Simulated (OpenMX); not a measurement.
## HfS2: band structure with LDA

**Measured values to compare with.**

“Stress-Tuned Optical Transitions in Layered 1T-MX2 (M=Hf, Zr, Sn; X=S, Se) Crystals”, 2022, pmc:9565717 quotes, for a bulk crystal of HfS2: band gap 1.96 eV (indirect).

Crystal: HfS2.

```xyz
3
Lattice="3.6397 0.0000 0.0000 -1.8198 3.1520 0.0000 0.0000 0.0000 6.0556" Properties=species:S:1:pos:R:3 pbc="T T T"
Hf    0.0000    0.0000    0.0000
S     0.0000    2.1014    1.4294
S     1.8198    1.0507    4.6262
```

The cell is a database's computed one.

* Program: OpenMX 3.8.5
* Task: band structure
* Functional: LDA
* Potentials or basis: OpenMX 2013 LDA set, Hf7.0-s3p2d2f1, S7.0-s2p2d1f1, grid cutoff 400 Ry
* k mesh: 9 × 9 × 5
* Occupations: fermi-dirac, width 0.05 eV
* Spin: no spin polarisation
* Mixing scheme: rmm-diisk
* SCF threshold: 1e-08 Ha
* Solver: band
* Max SCF cycles: 100

```
Pressure                : -3.7 GPa
Largest force           : 0.098 eV/Å
Band gap on the k mesh  : 1.06 eV, indirect (least direct gap 1.79 eV)
Band gap along the path : 1.03 eV, indirect (least direct gap 1.81 eV)
Mulliken charges        : Hf +0.43; S -0.21 e
```

Forces on the atoms (eV/Å):
```
Hf   0.000  0.000  0.000
S    0.000  0.003 -0.098
S    0.000 -0.003  0.098
```

Levels at the corners of the path, in eV from the valence-band top:
```
point  band 9  band 10  band 11  band 12  band 13  band 14  band 15  band 16
    Γ   -2.79    -0.08    -0.06    -0.06     1.85     1.85     2.52     5.52
    M   -2.48    -2.42    -1.76    -1.23     1.19     3.83     3.86     6.41
    K   -3.48    -2.03    -2.03    -1.62     2.42     3.57     3.57     5.69
    Γ   -2.79    -0.08    -0.06    -0.06     1.85     1.85     2.52     5.52
    A   -2.76    -1.67    -0.14    -0.14     1.81     1.81     2.78     5.85
    L   -2.58    -2.30    -1.06    -0.89     1.03     3.82     3.89     5.78
    H   -3.62    -2.04    -1.76    -1.76     2.57     3.27     3.27     6.19
  A|L   -2.76    -1.67    -0.14    -0.14     1.81     1.81     2.78     5.85
  M|K   -2.48    -2.42    -1.76    -1.23     1.19     3.83     3.86     6.41
    H   -3.62    -2.04    -1.76    -1.76     2.57     3.27     3.27     6.19
```

Run time: 3.3 min on 1 thread of Intel(R) Xeon(R) 6975P-C (Granite Rapids), on a shared host, peak memory 0.86 GiB.

Measured gap of HfS2: 1.96 eV (indirect; quoted in “Stress-Tuned Optical Transitions in Layered 1T-MX2 (M=Hf, Zr, Sn; X=S, Se) Crystals”, 2022, pmc:9565717). This calculation gives 1.03 eV (-0.93 eV). Spin-orbit coupling on Hf is left out. The value is that of LDA in an atomic basis (OpenMX 2013 LDA set, Hf7.0-s3p2d2f1, S7.0-s2p2d1f1, grid cutoff 400 Ry), whose error adds to the functional's,, without temperature or zero-point motion. Semilocal functionals fall short of measured gaps as a rule. The cell is a database's relaxed one, not the measured one, which moves gaps too.

Caveat: Mulliken charges move with the basis; spin-orbit coupling is left out, which moves the levels of the heavy elements; the basis of atomic orbitals isn't converged, which shifts pressures, moduli and gaps.
